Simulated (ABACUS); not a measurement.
The system is NbB2.

```
CELL_PARAMETERS angstrom
3.08600 0.00000 0.00000
-1.54300 2.67255 0.00000
0.00000 0.00000 3.30600
ATOMIC_POSITIONS crystal
Nb 0.00000 0.00000 0.00000
B 0.66667 0.33333 0.50000
B 0.33333 0.66667 0.50000
```

| Quantity | Value |
| --- | --- |
| Program | ABACUS 3.10.1 |
| Task | single point |
| Functional | PBE |
| Potentials or basis | PseudoDojo NC SR 0.4.1 PBE standard |
| Cutoff | 1361 eV |
| Density cutoff | 5442 eV |
| Basis | DZP LCAO (the cutoffs set its grid) |
| k mesh | 10 × 10 × 8 |
| Occupations | fermi-dirac, width 0.05 eV |
| Spin | no spin polarisation |

On this cell: pressure 7.3 GPa; largest force under 0.003 eV/Å; band gap on the k mesh none (metal or under the smearing width).

The same run follows on a disturbed copy (atoms moved at random, drawn with an rms of 0.05 Å):

```xyz
3
Lattice="3.0860 0.0000 0.0000 -1.5430 2.6726 0.0000 0.0000 0.0000 3.3060" Properties=species:S:1:pos:R:3 pbc="T T T"
Nb    0.0032   -0.0156    0.0345
B     1.5285    0.8822    1.6358
B     0.0390    1.7519    1.7127
```

Q: What changes?

A: The energy (extrapolated to zero smearing) moves by +14.1 meV/atom; pressure 7.8 GPa; largest force 0.959 eV/Å; band gap on the k mesh none (metal or under the smearing width).

Forces on the atoms (eV/Å):
```
Nb   0.106 -0.040 -0.212
B    0.705 -0.310  0.572
B   -0.811  0.351 -0.359
```

Stress tensor (GPa, compression positive):
```
 8.58 -0.23  0.08
-0.23  8.26 -0.02
 0.08 -0.02  6.70
```

Caveats: the atomic orbitals were generated for these runs and aren't a published set; the basis of atomic orbitals isn't converged, which shifts pressures, moduli and gaps.

Timing: of two timed runs behind this (PBE single point; inputs of 3 atoms), the shorter took 9.6 s of wall time and the longer 17 s, on 4 MPI ranks of Intel Xeon at 2.6 GHz (Ice Lake). Launch command: `OMP_NUM_THREADS=1 mpirun -np 4 abacus > log`. The hosts were shared with other jobs.
